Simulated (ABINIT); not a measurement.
# NbAl3 (I4/mmm) in ABINIT: single point with PBEsol

Aim: the single point of NbAl3 with PBEsol.

Program: ABINIT 10.8.3 (patched build). These are calculated values, not measurements. Logs are shortened: lines on timing, memory, paths and dates and some standing lists are left out, and cuts for length are marked. The log counts tension as positive stress, the text compression.

### 1 The structure

Symmetry: I4/mmm, No. 139, tetragonal system. Conventional cell: a = 3.834 Å, b = 3.834 Å, c = 8.585 Å, α = 90.00°, β = 90.00°, γ = 90.00°. Around Nb (site symmetry 4/mmm) lie 12 Al at 2.71 to 2.88 Å. Al (site symmetry -4m2) has 8 Al at 2.71 to 2.88 Å and 4 Nb at 2.88 Å as nearest neighbours. Al (site symmetry 4/mmm) is surrounded by 4 Nb at 2.71 Å and 8 Al at 2.88 Å.

The cell comes from a database or a generator and needn't be the stable form of this composition.

### 2 Single point, PBEsol

The input, run.abi:

```
# Pseudopotentials
pp_dirpath "./"
pseudos "Nb.upf, Al.upf"

# Structure
acell 3*1.0
rprim
    -3.6225727095     3.6225727095     8.1115555720
     3.6225727095    -3.6225727095     8.1115555720
     3.6225727095     3.6225727095    -8.1115555720
ntypat 2
znucl 41 13
natom 4
typat 1 2 2 2
xred
     0.0000000000     0.0000000000     0.0000000000
     0.2500000000     0.7500000000     0.5000000000
     0.7500000000     0.2500000000     0.5000000000
     0.5000000000     0.5000000000     0.0000000000

# Plane-wave basis
ecut 37.0

# k points
kptopt 1
ngkpt 8 8 8
nshiftk 1
shiftk 0.0 0.0 0.0

# Exchange and correlation
ixc -116133

# Bands and occupations
nband 15
occopt 3
tsmear 0.05 eV

# SCF cycle
nstep 100
tolvrs 1.0e-10

# Output
iomode 3
prtwf 0
prteig 0
prtebands 0
prtden 1
prtvha 1
prtvclmb 1
prtpot 1
prtelf 1
```

Potentials or basis: PseudoDojo NC SR PBEsol v0.4.1 standard.

The run is started by

```bash
$ mpirun --bind-to none -np 4 abinit run.abi > log 2>&1
```

run.abo:

```text
.Version 10.8.3 of ABINIT
 Symmetries : space group I4/m m m (#139); Bravais tI (body-center tetrag.)
================================================================================
 Values of the parameters that define the memory need of the present run
     intxc =       0    ionmov =       0      iscf =       7    lmnmax =       6
     lnmax =       6     mgfft =      54  mpssoang =       3    mqgrid =    3001
     natom =       4  nloc_mem =       1    nspden =       1   nspinor =       1
    nsppol =       1      nsym =      16    n1xccc =    2501    ntypat =       2
    occopt =       3   xclevel =       2
       mpw =        4600          nfft =      157464          nkpt =          59
================================================================================
================================================================================

--------------------------------------------------------------------------------
------------- Echo of variables that govern the present computation ------------
--------------------------------------------------------------------------------
 -outvars: echo values of preprocessed input variables --------
            acell      1.0000000000E+00  1.0000000000E+00  1.0000000000E+00 Bohr
              amu      9.29063800E+01  2.69815390E+01
             ecut      3.70000000E+01 Hartree
                       outvar_i_n : Printing only first  50 k-points.
              ixc     -116133
                       outvar_i_n : Printing only first  50 k-points.
         kptrlatt        8    0    0      0    8    0      0    0    8
          kptrlen      5.79611634E+01
            natom           4
            nband          15
            ngfft          54      54      54
             nkpt          59
            nstep         100
             nsym          16
           ntypat           2
                       prtocc : prtvol=0, do not print more k-points.
           occopt           3
        prtebands           0
           prteig           0
           prtelf           1
           prtpot           1
         prtvclmb           1
           prtvha           1
            prtwf           0
            rprim     -3.6225727095E+00  3.6225727095E+00  8.1115555720E+00
                       3.6225727095E+00 -3.6225727095E+00  8.1115555720E+00
                       3.6225727095E+00  3.6225727095E+00 -8.1115555720E+00
          spgroup         139
           tolvrs      1.00000000E-10
           tsmear      1.83746611E-03 Hartree
            typat      1  2  2  2
                       outvars : Printing only first  50 k-points.
           xangst      0.0000000000E+00  0.0000000000E+00  0.0000000000E+00
                       1.9169829214E+00  0.0000000000E+00  2.1462251754E+00
                       0.0000000000E+00  1.9169829214E+00  2.1462251754E+00
                       2.3009549094E-17  2.3009549094E-17  4.2924503508E+00
            xcart      0.0000000000E+00  0.0000000000E+00  0.0000000000E+00
                       3.6225727095E+00  0.0000000000E+00  4.0557777860E+00
                       0.0000000000E+00  3.6225727095E+00  4.0557777860E+00
                       4.3481746067E-17  4.3481746067E-17  8.1115555720E+00
             xred      0.0000000000E+00  0.0000000000E+00  0.0000000000E+00
                       2.5000000000E-01  7.5000000000E-01  5.0000000000E-01
                       7.5000000000E-01  2.5000000000E-01  5.0000000000E-01
                       5.0000000000E-01  5.0000000000E-01  1.2003001611E-17
            znucl       41.00000   13.00000

================================================================================

 chkinp: Checking input parameters for consistency.

================================================================================
== DATASET  1 ==================================================================

--- !DatasetInfo
iteration_state: {dtset: 1, }
dimensions: {natom: 4, nkpt: 59, mband: 15, nsppol: 1, nspinor: 1, nspden: 1, mpw: 4600, }
cutoff_energies: {ecut:  37.0, pawecutdg:  -1.0, }
electrons: {nelect:   2.20000000E+01, charge:   0.00000000E+00, occopt:   3.00000000E+00, tsmear:   1.83746611E-03, }
meta: {optdriver: 0, ionmov: 0, optcell: 0, iscf: 7, paral_kgb: 0, }
...

 Real(R)+Recip(G) space primitive vectors, cartesian coordinates (Bohr,Bohr^-1):
 R(1)= -3.6225727  3.6225727  8.1115556  G(1)=  0.0000000  0.1380235  0.0616405
 R(2)=  3.6225727 -3.6225727  8.1115556  G(2)=  0.1380235  0.0000000  0.0616405
 R(3)=  3.6225727  3.6225727 -8.1115556  G(3)=  0.1380235  0.1380235  0.0000000
 Unit cell volume ucvol=  4.2579285E+02 bohr^3
 Angles (23,13,12)=  1.35631005E+02  1.35631005E+02  6.45513263E+01 degrees

 getcut: wavevector=  0.0000  0.0000  0.0000  ngfft=  54  54  54
         ecut(hartree)=     37.000   => boxcut(ratio)=   2.05619

--- Pseudopotential description ------------------------------------------------
- pspini: atom type   1  psp file is ./Nb.upf
12 -116133 2 -1 1660                          pspcod,pspxc,lmax,lloc,mmax
     nproj     2     2     2

- pspini: atom type   2  psp file is ./Al.upf
12 -116133 2 -1 1876                          pspcod,pspxc,lmax,lloc,mmax
     nproj     2     2     2

   3.89901990E+02                                ecore*ucvol(ha*bohr**3)
--------------------------------------------------------------------------------

================================================================================

--- !BeginCycle
iteration_state: {dtset: 1, }
solver: {iscf: 7, nstep: 100, nline: 4, wfoptalg: 0, }
tolerances: {tolvrs: 1.00E-10, }
...

     iter   Etot(hartree)      deltaE(h)  residm     vres2
 ETOT  1  -69.133736100128    -6.913E+01 5.869E-02 1.057E+03
 ETOT  2  -69.011757281497     1.220E-01 5.064E-02 3.152E+03
 ETOT  3  -69.273679738108    -2.619E-01 9.450E-03 1.206E+01
 ETOT  4  -69.274755692950    -1.076E-03 2.112E-02 1.165E+00
 ETOT  5  -69.274842365084    -8.667E-05 3.380E-03 7.834E-02
 ETOT  6  -69.274849055864    -6.691E-06 1.219E-03 7.402E-05
 ETOT  7  -69.274849068626    -1.276E-08 7.032E-04 8.158E-07
 ETOT  8  -69.274849068759    -1.331E-10 8.036E-04 5.275E-08
 ETOT  9  -69.274849068767    -8.129E-12 1.109E-03 4.594E-10
 ETOT 10  -69.274849068768    -3.553E-13 5.959E-04 4.462E-11

 At SCF step   10       vres2   =  4.46E-11 < tolvrs=  1.00E-10 =>converged.

 Compute ELF
--------------------------------------------------------------------------------

 Compute kinetic energy density

 Compute gradient of the electron density
 Electron Localization Function (ELF) [min:0;max:1]
)     Maximum=    8.6013E-01  at reduced coord.    0.9074    0.9074    0.7963
)     Minimum=    2.0370E-07  at reduced coord.    0.0000    0.0000    0.0000
   Integrated=    1.9748E+02

--------------------------------------------------------------------------------
 End of ELF section

 Cartesian components of stress tensor (hartree/bohr^3)
  sigma(1 1)=  4.52051856E-05  sigma(3 2)=  0.00000000E+00
  sigma(2 2)=  4.52051856E-05  sigma(3 1)=  0.00000000E+00
  sigma(3 3)=  3.61556486E-05  sigma(2 1)=  0.00000000E+00

--- !ResultsGS
iteration_state: {dtset: 1, }
comment   : Summary of ground state results
lattice_vectors:
- [ -3.6225727,   3.6225727,   8.1115556, ]
- [  3.6225727,  -3.6225727,   8.1115556, ]
- [  3.6225727,   3.6225727,  -8.1115556, ]
lattice_lengths: [   9.59393,    9.59393,    9.59393, ]
lattice_angles: [135.631, 135.631,  64.551, ] # degrees, (23, 13, 12)
lattice_volume:   4.2579285E+02
convergence: {deltae: -3.553E-13, res2:  4.462E-11, residm:  5.959E-04, diffor: null, }
etotal    :  -6.92748491E+01
entropy   :   0.00000000E+00
fermie    :   3.76460441E-01
cartesian_stress_tensor: # hartree/bohr^3
- [  4.52051856E-05,   0.00000000E+00,   0.00000000E+00, ]
- [  0.00000000E+00,   4.52051856E-05,   0.00000000E+00, ]
- [  0.00000000E+00,   0.00000000E+00,   3.61556486E-05, ]
pressure_GPa:  -1.2412E+00
xred      :
- [  0.0000E+00,   0.0000E+00,   0.0000E+00, Nb]
- [  2.5000E-01,   7.5000E-01,   5.0000E-01, Al]
- [  7.5000E-01,   2.5000E-01,   5.0000E-01, Al]
- [  5.0000E-01,   5.0000E-01,   1.2003E-17, Al]
cartesian_forces: # hartree/bohr
- [  4.29570783E-32,  -1.27595282E-33,  -1.97542099E-32, ]
- [  4.29570783E-32,  -1.27595282E-33,  -1.97542099E-32, ]
- [ -1.28871235E-31,   3.82785846E-33,   5.92626297E-32, ]
- [  4.29570783E-32,  -1.27595282E-33,  -1.97542099E-32, ]
force_length_stats: {min:   4.72987044E-32, max:   1.41896113E-31, mean:   7.09480566E-32, }
...

 Integrated electronic density in atomic spheres:
 ------------------------------------------------
 Atom  Sphere_radius  Integrated_density
    1        2.00000          9.47471520
    2        2.00000          0.92832326
    3        2.00000          0.92832326
    4        2.00000          0.94977517
================================================================================

 ----iterations are completed or convergence reached----

 Mean square residual over all n,k,spin=   21.480E-07; max=  59.593E-05
 reduced coordinates (array xred) for    4 atoms
       0.000000000000      0.000000000000      0.000000000000
       0.250000000000      0.750000000000      0.500000000000
       0.750000000000      0.250000000000      0.500000000000
       0.500000000000      0.500000000000      0.000000000000
 rms dE/dt=  5.1584E-31; max dE/dt=  1.2449E-30; dE/dt below (all hartree)
    1       0.000000000000      0.000000000000      0.000000000000
    2       0.000000000000      0.000000000000      0.000000000000
    3      -0.000000000000      0.000000000000      0.000000000000
    4       0.000000000000      0.000000000000      0.000000000000

 cartesian coordinates (angstrom) at end:
    1      0.00000000000000     0.00000000000000     0.00000000000000
    2      1.91698292140603     0.00000000000000     2.14622517538180
    3      0.00000000000000     1.91698292140603     2.14622517538180
    4      0.00000000000000     0.00000000000000     4.29245035076360

 cartesian forces (hartree/bohr) at end:
    1      0.00000000000000    -0.00000000000000    -0.00000000000000
    2      0.00000000000000    -0.00000000000000    -0.00000000000000
    3     -0.00000000000000     0.00000000000000     0.00000000000000
    4      0.00000000000000    -0.00000000000000    -0.00000000000000
 frms,max,avg= 4.7298704E-32 1.2887123E-31   0.000E+00  0.000E+00  0.000E+00 h/b

 cartesian forces (eV/Angstrom) at end:
    1      0.00000000000000    -0.00000000000000    -0.00000000000000
    2      0.00000000000000    -0.00000000000000    -0.00000000000000
    3     -0.00000000000000     0.00000000000000     0.00000000000000
    4      0.00000000000000    -0.00000000000000    -0.00000000000000
 frms,max,avg= 2.4321972E-30 6.6268253E-30   0.000E+00  0.000E+00  0.000E+00 e/A
 length scales=  1.000000000000  1.000000000000  1.000000000000 bohr
              =  0.529177210544  0.529177210544  0.529177210544 angstroms
 Fermi (or HOMO) energy (hartree) =   0.37646   Average Vxc (hartree)=  -0.40494
 Eigenvalues (hartree) for nkpt=  59  k points:
 kpt#   1, nband= 15, wtk=  0.00195, kpt=  0.0000  0.0000  0.0000 (reduced coord)
  -1.62516   -0.75086   -0.75086   -0.74513   -0.00769    0.23524    0.27159    0.27607
   0.29849    0.29849    0.37766    0.43527    0.43527    0.44477    0.45807
      occupation numbers for kpt#   1
   2.00000    2.00000    2.00000    2.00000    2.00000    2.00000    2.00000    2.00000
   2.00000    2.00000    0.68422    0.00000    0.00000    0.00000    0.00000
 prteigrs : prtvol=0 or 1, do not print more k-points.

--- !EnergyTerms
iteration_state     : {dtset: 1, }
comment             : Components of total free energy in Hartree
kinetic             :  2.08789638342329E+01
hartree             :  1.45733085848367E+01
xc                  : -1.63279180946273E+01
Ewald energy        : -4.81145797767430E+01
psp_core            :  9.15708172806129E-01
local_psp           : -5.02156424301276E+01
non_local_psp       :  9.01543172873422E+00
internal            : -6.92747279808880E+01
'-kT*entropy'       : -1.21087879501483E-04
total_energy        : -6.92748490687675E+01
total_energy_eV     : -1.88506467514227E+03
band_energy         : -4.42160752227279E+00
...

 Cartesian components of stress tensor (hartree/bohr^3)
  sigma(1 1)=  4.52051856E-05  sigma(3 2)=  0.00000000E+00
  sigma(2 2)=  4.52051856E-05  sigma(3 1)=  0.00000000E+00
  sigma(3 3)=  3.61556486E-05  sigma(2 1)=  0.00000000E+00

-Cartesian components of stress tensor (GPa)         [Pressure= -1.2412E+00 GPa]
- sigma(1 1)=  1.32998248E+00  sigma(3 2)=  0.00000000E+00
- sigma(2 2)=  1.32998248E+00  sigma(3 1)=  0.00000000E+00
- sigma(3 3)=  1.06373591E+00  sigma(2 1)=  0.00000000E+00

== END DATASET(S) ==============================================================
================================================================================

 -outvars: echo values of variables after computation  --------
            acell      1.0000000000E+00  1.0000000000E+00  1.0000000000E+00 Bohr
           etotal     -6.9274849069E+01
            fcart      4.2957078294E-32 -1.2759528206E-33 -1.9754209899E-32
                       4.2957078294E-32 -1.2759528206E-33 -1.9754209899E-32
                      -1.2887123488E-31  3.8278584618E-33  5.9262629696E-32
                       4.2957078294E-32 -1.2759528206E-33 -1.9754209899E-32
            rprim     -3.6225727095E+00  3.6225727095E+00  8.1115555720E+00
                       3.6225727095E+00 -3.6225727095E+00  8.1115555720E+00
                       3.6225727095E+00  3.6225727095E+00 -8.1115555720E+00
           strten      4.5205185642E-05  4.5205185642E-05  3.6155648571E-05
                       0.0000000000E+00  0.0000000000E+00  0.0000000000E+00
           xangst      0.0000000000E+00  0.0000000000E+00  0.0000000000E+00
                       1.9169829214E+00  0.0000000000E+00  2.1462251754E+00
                       0.0000000000E+00  1.9169829214E+00  2.1462251754E+00
                       2.3009549094E-17  2.3009549094E-17  4.2924503508E+00
             xred      0.0000000000E+00  0.0000000000E+00  0.0000000000E+00
                       2.5000000000E-01  7.5000000000E-01  5.0000000000E-01
                       7.5000000000E-01  2.5000000000E-01  5.0000000000E-01
                       5.0000000000E-01  5.0000000000E-01  1.2003001611E-17
 Calculation completed.
```

Wall time 31 s (4 MPI ranks of AMD EPYC 9R45 (Zen 5), shared host); peak memory 0.48 GiB.

Results:

```
Free energy                                           : -1885.0647 eV
Pressure                                              : -1.2 GPa
Band gap on the k mesh                                : none (metal or under the smearing width)
Valence electrons inside the program's atomic spheres : Nb 9.47; Al 0.93, 0.95
```

Stress tensor (GPa, compression positive):
```
-1.33  0.00  0.00
 0.00 -1.33  0.00
 0.00  0.00 -1.06
```
